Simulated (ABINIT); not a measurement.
A run of ABINIT 10.8.3 (patched build) is set up as follows.

The input run.abi:

```
ndtset 7
scalecart1 3*0.9795861087
scalecart2 3*0.9864848297
scalecart3 3*0.9932883884
scalecart4 3*1.0000000000
scalecart5 3*1.0066227096
scalecart6 3*1.0131594038
scalecart7 3*1.0196128224

pp_dirpath "./"
pseudos "W.GGA_PBE-JTH.xml, Cl.GGA_PBE-JTH.xml"

acell 12.430345146 12.430345146 12.430345146
rprim
     0.4627648111     0.2671773883     0.8452602989
    -0.4627648111     0.2671773883     0.8452602989
     0.0000000000    -0.5343547765     0.8452602989
ntypat 2
znucl 74 17
natom 7
typat 1 2 2 2 2 2 2
xred
     0.0000000000     0.0000000000     0.0000000000
     0.9200000000     0.2150000000     0.6250000000
     0.2150000000     0.6250000000     0.9200000000
     0.6250000000     0.9200000000     0.2150000000
     0.0800000000     0.7850000000     0.3750000000
     0.7850000000     0.3750000000     0.0800000000
     0.3750000000     0.0800000000     0.7850000000

ecut 25.0
pawecutdg 47.0
pawxcdev 0

kptopt 1
ngkpt 5 5 5
nshiftk 1
shiftk 0.0 0.0 0.0

ixc 11

nband 34
occopt 3
tsmear 0.00183747

nstep 100
tolvrs 1.0e-9

iomode 3
prtwf 0
prtden 0
prteig 0
prtebands 0
prtvol 2
```

Potentials or basis: JTH PAW PBE v2.0.

The run is started by

```bash
$ mpirun --bind-to none -np 4 abinit run.abi > log 2>&1
```

Problem. What does it give for the equilibrium volume?

Solution. 28.26 Å³/atom (rough: see the caveat).

Problem. What does it give for the bulk modulus at fixed shape and positions?

Solution. 59 GPa (rough).

Energy against volume, from the lowest point:
| volume (Å³/atom) | energy (meV/atom) |
| --- | --- |
| 23.965 | 151.46 |
| 24.475 | 110.62 |
| 24.985 | 76.84 |
| 25.495 | 49.47 |
| 26.005 | 27.89 |
| 26.515 | 11.58 |
| 27.025 | 0.00 |

Caveat: pressures at fixed basis lie under the slope of the energies; the minimum lies near or beyond the end of the volumes run; the cell was scaled at fixed shape and fractional positions, which overstates the stiffness of a crystal with free parameters, most of all of layers and chains; the atomic spheres overlap. Spin-orbit coupling is left out, which matters for the levels of W.

The PBE equation of state behind this (7 atoms in its input) took 15 min of wall time on 4 MPI ranks of Arm Neoverse V2. The host was shared, so the time is rough.
